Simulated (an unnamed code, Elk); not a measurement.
**Core holes on Sn in Sn$_{2}$Pt**

```
CELL_PARAMETERS angstrom
0.00000 3.21250 3.21250
3.21250 0.00000 3.21250
3.21250 3.21250 0.00000
ATOMIC_POSITIONS crystal
Sn 0.25000 0.25000 0.25000
Sn 0.75000 0.75000 0.75000
Pt 0.00000 0.00000 0.00000
```

The cell is entry 9009035 of the Crystallography Open Database, unrelaxed; the entry departs somewhat from later or room-temperature determinations.

Computed with Elk 11.2.3 (with local patches); functional PBEsol, scalar-relativistic. Settings: a Γ-centred 7×7×7 k mesh, Fermi–Dirac smearing of 0.082 eV, R·Kmax = 7, lmax = 8, sphere radii Sn 2.40, Pt 2.58 bohr, no spin polarisation. Methods: all-electron APW+lo with Dirac cores.

Spin–orbit coupling is left out of the bands (the Dirac cores keep it), which matters for the heavy atoms. Elk's basis wasn't converged run by run.

Part or all of an electron is taken from a core state of atom 1 (Sn) and put into the lowest empty bands, so the cell stays neutral. The hole repeats at 4.5 Å and is shared by both spins, which makes its energy higher than that of a spin-polarised hole, most of all for deep s shells.

```json
{"hole": "0.50 in 3p3/2", "ground-state level below the Fermi level (eV)": "680.81", "ΔE per electron (eV)": "688.08", "level below the new Fermi level (eV)": "695.52", "valence charge drawn into the sphere (e)": "?"}
{"hole": "1.00 in 3p3/2", "ground-state level below the Fermi level (eV)": "680.81", "ΔE per electron (eV)": "695.42", "level below the new Fermi level (eV)": "710.35", "valence charge drawn into the sphere (e)": "?"}
```

What belongs in the row "1.00 in 3p3/2", column "valence charge drawn into the sphere (e)"?

0.743.

Fill in "valence charge drawn into the sphere (e)" for the row "0.50 in 3p3/2".

0.362.

Which two entries should agree by Slater's transition-state argument, and do they?

The level at half a hole and the energy of the whole hole: 695.52 against 695.42 eV, a difference of 0.10 eV. The whole hole costs 14.6 eV more than the depth of the ground-state level.

What does the unnamed code give on PAW files with a hole dataset, in the same cell and mesh (cutoff 420 eV, files made under PBE, valence with spin)?

3p 708.91 eV. For p, d and f shells these are weighted means of the spin–orbit lines, which lie above the line of higher j. The two programs treat the hole's spin and the core's relativity in different ways, so their absolute values needn't agree.

The d density of states in the atom's sphere (states/eV, from each run's Fermi level), which dipole absorption from the hole's shell reaches:

| E (eV) | ground state | whole hole |
| --- | --- | --- |
| -1.0 | 0.011 | 0.007 |
| -0.5 | 0.008 | 0.009 |
| 0.0 | 0.008 | 0.015 |
| 0.5 | 0.014 | 0.009 |
| 1.0 | 0.011 | 0.003 |
| 1.5 | 0.003 | 0.011 |
| 2.0 | 0.010 | 0.034 |
| 2.5 | 0.032 | 0.046 |
| 3.0 | 0.032 | 0.042 |
| 3.5 | 0.026 | 0.057 |
| 4.0 | 0.043 | 0.044 |
| 4.5 | 0.041 | 0.038 |
| 5.0 | 0.033 | 0.042 |
| 5.5 | 0.037 | 0.037 |
| 6.0 | 0.041 | 0.030 |
| 6.5 | 0.035 | 0.054 |
| 7.0 | 0.048 | 0.063 |
| 7.5 | 0.053 | 0.068 |
| 8.0 | 0.056 | 0.080 |
| 8.5 | 0.059 | 0.099 |
| 9.0 | 0.070 | 0.121 |
| 9.5 | 0.093 | 0.118 |

Wall time with 3 atoms in the input: unnamed code, 18 s, on one thread of Arm Neoverse V1. The hosts were shared with other jobs. The unnamed code was a development build.
